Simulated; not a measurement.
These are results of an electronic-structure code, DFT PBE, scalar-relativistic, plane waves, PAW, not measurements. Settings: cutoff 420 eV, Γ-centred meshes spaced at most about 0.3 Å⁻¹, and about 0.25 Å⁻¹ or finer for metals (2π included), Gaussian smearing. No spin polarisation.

Each guess is relaxed in cell and atoms at zero pressure, on a coarse mesh first where it starts far from rest and then on a converged one. The steps can't lower the symmetry of the start, but it can rise. Energies are static (0 K, no zero-point motion).

This guess for SrPd2 isn't its lowest structure:

```xyz
3
Lattice="3.8763 0.0000 0.0000 -1.9382 3.3570 0.0000 0.0000 0.0000 4.8230" Properties=species:S:1:pos:R:3 pbc="T T T"
Sr    0.0000    0.0000    2.4115
Pd    0.0000    2.2380    0.0000
Pd    1.9382    1.1190    0.0000
```

Q: What does it relax into?

A: P6/mmm at 20.9 Å³/atom → P6/mmm (AlB2 type) at 24.2 Å³/atom. Conventional cell: a = 4.458 Å, c = 4.222 Å. Sr has 12 Pd at 3.33 Å and 8 Sr at 4.22–4.46 Å; Pd has 3 Pd at 2.57 Å and 6 Sr at 3.33 Å.

```cif
data_structure
_symmetry_space_group_name_H-M 'P6/mmm'
_symmetry_Int_Tables_number 191
_cell_length_a 4.4581
_cell_length_b 4.4581
_cell_length_c 4.2223
_cell_angle_alpha 90.000
_cell_angle_beta 90.000
_cell_angle_gamma 120.000
_cell_volume 72.67
loop_
_atom_site_label
_atom_site_type_symbol
_atom_site_symmetry_multiplicity
_atom_site_Wyckoff_symbol
_atom_site_fract_x
_atom_site_fract_y
_atom_site_fract_z
_atom_site_occupancy
Sr1 Sr 1 b 0.00000 0.00000 0.50000 1
Pd1 Pd 2 c 0.33333 0.66667 0.00000 1
```

Q: How far does this end lie above the lowest form of SrPd2 relaxed in the same way, and what is that form?

A: It lies 144 meV/atom above the lowest of the 3 forms computed, a structure that the Crystallography Open Database (COD) lists, of the cubic Laves (C15) type. Space group Fd-3m (No. 227), cubic, a = 7.931 Å. Sr is surrounded by 12 Pd at 3.29 Å and 4 Sr at 3.43 Å; around Pd lie 6 Pd at 2.80 Å and 6 Sr at 3.29 Å. That form has 20.8 Å³/atom and no gap on its mesh, nor has the guess's end. Counting all near atoms (those within 1.25 times the shortest distance at each site; a plus sign parts nearer from farther groups), the guess's end has Sr 12, Pd 3 and the lowest form has Sr 16, Pd 6+6.

Some structure types and database cells were kept out of the candidates from the start, so a known form may be missing.
